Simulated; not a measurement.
VOCl3 on a (001) slab of BN (P6_3/mmc (No. 194)), 2 planes, outer planes BN (top) and BN (bottom), 1 a cell of 49.0 Å², relaxed and still whole (its atoms last):

```
CELL_PARAMETERS angstrom
7.51931 0.00000 0.00000
-3.75966 6.51192 0.00000
0.00000 0.00000 24.80302
ATOMIC_POSITIONS crystal
B 0.22222 0.11111 0.32254
B 0.22222 0.44444 0.32254
B 0.22222 0.77778 0.32254
B 0.55556 0.11111 0.32254
B 0.55556 0.44444 0.32254
B 0.55556 0.77778 0.32254
B 0.88889 0.11111 0.32254
B 0.88889 0.44444 0.32254
B 0.88889 0.77778 0.32254
N 0.11111 0.22222 0.32254
N 0.11111 0.55556 0.32254
N 0.11111 0.88889 0.32254
N 0.44444 0.22222 0.32254
N 0.44444 0.55556 0.32254
N 0.44444 0.88889 0.32254
N 0.77778 0.22222 0.32254
N 0.77778 0.55556 0.32254
N 0.77778 0.88889 0.32254
B 0.10705 0.22500 0.45721
B 0.10697 0.55839 0.45733
B 0.10708 0.89173 0.45736
B 0.44037 0.22492 0.45730
B 0.44032 0.55851 0.45689
B 0.44042 0.89185 0.45720
B 0.77372 0.22510 0.45759
B 0.77387 0.55843 0.45746
B 0.77380 0.89175 0.45723
N 0.21821 0.11393 0.45713
N 0.21817 0.44730 0.45702
N 0.21819 0.78062 0.45752
N 0.55151 0.11396 0.45735
N 0.55140 0.44738 0.45749
N 0.55150 0.78065 0.45686
N 0.88487 0.11394 0.45762
N 0.88485 0.44730 0.45750
N 0.88486 0.78059 0.45738
V 0.54145 0.44242 0.61296
O 0.65106 0.34667 0.57957
Cl 0.67889 0.76281 0.59351
Cl 0.58425 0.40621 0.69711
Cl 0.21953 0.27991 0.59417
```

Computed with DFT PBE+D3(BJ), scalar-relativistic, plane waves, PAW. Cutoff 420 eV; k points 3×3×1 on the computed 41-atom cell (Γ-centred); Gaussian smearing, width 0.05 eV; no spin polarisation. The cell repeats along c with a dipole correction in the vacuum.

It binds with 0.46 eV a molecule against the clean slab and the free molecule (no zero-point or thermal terms); its shortest contact is O–N 3.30 Å. Take first-order desorption with no barrier to adsorption, no reaction on the face and an assumed prefactor of 10^13 s⁻¹.

Q: How long does a molecule stay at 300 K?

A: τ = ν⁻¹·exp(E/k_BT) with k_BT = 0.0259 eV: E/k_BT = 17.8, so τ ≈ 5×10^-6 s. At about one hit a site a second (10⁻⁶ mbar) the coverage is near τ × 1 s⁻¹, so a layer needs roughly 2×10^-1 mbar.

Q: Where does its peak lie in a desorption experiment heated at 1 K/s?

A: The peak obeys E/(k_B·T_p²) = (ν/β)·exp(−E/k_BT_p). Solving gives T_p ≈ 169 K (E/k_BT_p = 31.6). An error of 0.1 eV in E moves it by about 37 K, and larger molecules have larger prefactors, which lowers it.

Q: Is this physisorption or chemisorption?

A: The tightest contact, V–N 3.86 Å, is 1.72 times the sum of covalent radii, and deformation and lateral interaction add up to -0.06 eV; about 0.02 e cross the plane between them. This is physisorption.

The clean reference is an ideal cut relaxed in this small cell. Real faces with dangling bonds reconstruct or are passivated, and a lower clean face would weaken the binding, shorten τ and lower T_p.

Wall times, where recorded: PBE+D3(BJ) cell relaxation (4 atoms), 2.4 s; PBE+D3(BJ) single point (3 runs, 5 to 41 atoms), 2 to 12 s each; PBE+D3(BJ) relaxation (5 runs, 5 to 41 atoms), 10 s to 3 min each. They ran on 4 threads of various AMD EPYC, Arm Neoverse and Intel Xeon processors. Launch command of the longest: `dft run input.yaml --threads 4 --pin off --max-ram 10240MiB --backend cpu --events-out ev --progress --plain --runs-dir out`. Each time covers all that its run computed. The hosts were shared with other jobs. The program was a development build.
